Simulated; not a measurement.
CrClO:

```xyz
6
Lattice="3.1901 0.0000 0.0000 0.0000 3.8666 0.0000 0.0000 0.0000 7.9525" Properties=species:S:1:pos:R:3 pbc="T T T"
Cr    1.5950    1.9333    7.1092
Cr    0.0000    0.0000    0.8433
Cl    1.5950    0.0000    2.5335
Cl    0.0000    1.9333    5.4190
O     0.0000    1.9333    0.4150
O     1.5950    0.0000    7.5375
```

The cell is a database's computed one.

Alike in all runs: program unnamed; functional PBEsol; potentials or basis built-in PAW; cutoff 420 eV (not typed: the program's choice for these potentials); k mesh 7 × 6 × 3; occupations fermi-dirac, width 0.05 eV.

**Question.** Only the start or the spin constraint differs. Which run ends lowest in energy?
A. collinear spin, ferromagnetic start of up to 3.75 μB; fixed moment 7.5
B. collinear spin, ferromagnetic start of up to 2.25 μB; fixed moment 4.5
C. collinear spin, program default start; fixed moment 0
D. collinear spin, ferromagnetic start of up to 1.5 μB; fixed moment 3
E. collinear spin, ferromagnetic start of up to 0.75 μB; fixed moment 1.5
F. collinear spin, ferromagnetic start of up to 3 μB; fixed moment 6

**Answer.** F.

```tsv
start	free energy over the lowest (meV/atom)	net moment (μB)	site or absolute moments (μB)	gap
collinear spin, ferromagnetic start of up to 2.25 μB; fixed moment 4.5	167.1	4.50	Cr +1.85; Cl -0.00; O -0.03	-
collinear spin, ferromagnetic start of up to 0.75 μB; fixed moment 1.5	341.5	1.50	Cr +0.60; Cl +0.01; O +0.01	-
collinear spin, ferromagnetic start of up to 1.5 μB; fixed moment 3	287.1	3.00	Cr +1.21; Cl +0.00; O +0.00	-
collinear spin, ferromagnetic start of up to 3.75 μB; fixed moment 7.5	483.3	7.50	Cr +2.63; Cl +0.22; O +0.14	-
collinear spin, ferromagnetic start of up to 3 μB; fixed moment 6	0.0	6.00	Cr +2.40; Cl +0.01; O +0.00	-
collinear spin, program default start; fixed moment 0	441.5	0.00	-	-
collinear spin, ferromagnetic start of up to 4.5 μB; fixed moment 9	1083.7	9.00	Cr +2.83; Cl +0.36; O +0.37	-
collinear spin, ferromagnetic start of up to 6 μB; fixed moment 12	2591.5	12.00	Cr +3.19; Cl +0.62; O +0.84	-
```

All polarised runs hold their moment fixed, so the table maps the energy against it. A still lower state may exist.

Caveats: the total moment is fixed, so each spin has its own Fermi level; forces of over 1 eV/Å show positions far from the minimum, so gaps and moduli don't describe the material at rest (some runs).

Timing: 8 timed runs behind this (PBEsol single point; inputs of 6 atoms) took 6 to 13 s of wall time each (median 9 s), on 2 threads of Intel Xeon Platinum 8488C (Sapphire Rapids). Launch command: `dft run input.yaml --threads 2 --pin off --max-ram 5632MiB --backend cpu --events-out ev --progress --plain --runs-dir out`. The hosts were shared with other jobs. The program was a development build.
